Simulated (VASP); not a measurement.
Runs of VASP 6.6.1 on HgS. It takes space group Fm-3m (No. 225, cubic). Conventional cell: a = 5.582 Å, b = 5.582 Å, c = 5.582 Å, α = 90.00°, β = 90.00°, γ = 90.00°. Around Hg (site symmetry m-3m) lie 6 S at 2.79 Å. Around S (site symmetry m-3m) lie 6 Hg at 2.79 Å. Measurements of this composition are mostly on another form, of space group No. 152.

```csv
task,level,potentials or basis,cell,k mesh,cutoff (eV),smearing,ladder,mesh quality,gap on the mesh (eV),pressure (GPa)
single point,PBE,"VASP PAW PBE potentials, release 64 (Hg_sv_GW, S_GW)",as given,4 × 4 × 4,450,gaussian 0.02 eV,-,coarse,none,(a)
single point,PBEsol,"VASP PAW PBE potentials, release 64 (Hg, S)",as given,8 × 8 × 8,520,fermi-dirac 0.05 eV,free,not flagged,none,-4.5
single point,PBE,"VASP PAW PBE potentials, release 64 (Hg_sv_GW, S_GW)",as given,4 × 4 × 4,500,gaussian 0.02 eV,-,coarse,none,-0.7
single point,PBE,"VASP PAW PBE potentials, release 64 (Hg, S)","atoms moved at random, drawn with an rms of 0.05 Å",8 × 8 × 8,520,fermi-dirac 0.05 eV,-,not flagged,none,-0.2
```

Alike in all rows: no spin polarisation.

**Question.** Fill in the values left out.

**Answer.** (a) -1.5.

Caveats: some runs use coarse meshes; the PAW data sets were made with another functional, which shifts forces and pressure a little (some runs).

A k mesh can miss the band edges, and the runs leave out spin-orbit coupling on Hg.

A gap of «none» marks a metal or a gap under the smearing width.

The runs don't all hold the same shells in valence.

Wall time of the runs with 2 atoms in the input: PBEsol single point, 10 s; PBE single point (3 runs), 26 to 75 s each. They ran on one MPI rank of various AMD EPYC and Intel Xeon processors. Launch command: `mpirun -np 1 vasp_std > vasp.out`. This isn't a like-for-like benchmark. The hosts were shared, so the times are rough.
